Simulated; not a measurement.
# AlN: properties at the relaxed cell

The task here is to estimate one member of a computed series from the others.

The COD entry's cell or inner coordinates are ideal or old and differ from later refinements, so a difference from it is no clean test against experiment.

Program: an electronic-structure code. Level of theory: DFT PBE, scalar-relativistic, plane waves, PAW. These are calculated values, not measurements.

## Starting point

It takes space group P6_3mc (No. 186, hexagonal). The conventional cell has a = 3.130 Å, b = 3.130 Å, c = 5.018 Å, α = 90.00°, β = 90.00°, γ = 120.00°. Al (site symmetry 3m) has 4 N at 1.90 to 1.91 Å as nearest neighbours. N (site symmetry 3m) is surrounded by 4 Al at 1.90 to 1.91 Å.

Coordinates:

```cif
data_structure
_symmetry_space_group_name_H-M 'P 1'
_symmetry_Int_Tables_number 1
_cell_length_a 3.1302
_cell_length_b 3.1302
_cell_length_c 5.0180
_cell_angle_alpha 90.000
_cell_angle_beta 90.000
_cell_angle_gamma 120.000
_cell_volume 42.58
loop_
_atom_site_label
_atom_site_type_symbol
_atom_site_fract_x
_atom_site_fract_y
_atom_site_fract_z
_atom_site_occupancy
Al1 Al 0.33333 0.66667 0.99923 1
Al2 Al 0.66667 0.33333 0.49923 1
N1 N 0.33333 0.66667 0.38077 1
N2 N 0.66667 0.33333 0.88077 1
```

It is the result of an earlier relaxation at this level (volume 10.65 Å³/atom; gap on the mesh: 4.03 eV).

The first run:

Contents of input.yaml:

```yaml
crystal:
  lattice:
    - [3.1302455677, 0.0, 0.0]
    - [-1.5651227838, 2.7108721817, 0.0]
    - [0.0, 0.0, 5.0179604231]
  atoms:
    - { symbol: Al, position: [0.3333333333, 0.6666666667, -0.0007713538] }
    - { symbol: Al, position: [0.6666666667, 0.3333333333, 0.4992286462] }
    - { symbol: "N", position: [0.3333333333, 0.6666666667, 0.3807713538] }
    - { symbol: "N", position: [0.6666666667, 0.3333333333, 0.8807713538] }
basis:
  ecutwfc: 420
kpoints:
  mp_grid: { grid: [9, 9, 6] }
  band_path:
    path:
      - [[0.0, 0.0, 0.0], [0.5, 0.0, 0.0], [0.33333333, 0.33333333, 0.0], [0.0, 0.0, 0.0], [0.0, 0.0, 0.5], [0.5, 0.0, 0.5], [0.33333333, 0.33333333, 0.5], [0.0, 0.0, 0.5]]
      - [[0.5, 0.0, 0.5], [0.5, 0.0, 0.0]]
      - [[0.33333333, 0.33333333, 0.5], [0.33333333, 0.33333333, 0.0]]
    npoints: 14
hamiltonian:
  xc: pbe
scf:
  occupations: { method: gaussian, width: 0.02 }
  n_extra_bands: 10
output:
  forces: true
  stress: true
  eigenvalues: true
  populations: true
  dos: { projected: true, de: 0.02, nscf_kmesh: { grid: [14, 14, 9] } }
  bader: true
  write_density: true
  write_potential: true
  elf: true
  volumetric_format: npy
```

Launch:

```
$ dft run input.yaml --threads 2 --pin off --max-ram 5120MiB --backend cpu --events-out ev --progress --plain --runs-dir out
```

Among the steps run: Bands, states and charges; Relaxing with PBEsol; The cell under LDA; The cell under PBE+D3(BJ).

One of the session's tables, all rows but one given; the rest of the session is left out.

| functional | a (Å) | b (Å) | c (Å) | volume (Å³/atom) | gap on the mesh (eV) |
| --- | --- | --- | --- | --- | --- |
| PBE | 3.130 | 3.130 | 5.018 | 10.65 | 4.03 |
| PBEsol | 3.114 | 3.114 | 4.984 | 10.46 | 4.09 |
| LDA | ? | ? | ? | ? | ? |
| PBE+D3(BJ) | 3.109 | 3.109 | 4.979 | 10.42 | 4.21 |

Estimate the missing values for LDA.

As computed: a (Å): 3.089; b (Å): 3.089; c (Å): 4.943; volume (Å³/atom): 10.21; gap on the mesh (eV): 4.42. In the column «a (Å)» it is the lowest.

Caveats from the session: It is a Kohn-Sham gap, without temperature or zero-point motion.

Wall time of the runs with 4 atoms in the input, where recorded: PBE+D3(BJ) cell relaxation, 8.7 s; PBEsol cell relaxation, 9.2 s; LDA cell relaxation, 10 s; PBE single point, 23 s. They ran on 2 threads of Arm Neoverse V2. Each time covers all that its run computed. The hosts were shared with other jobs. The program was a development build.
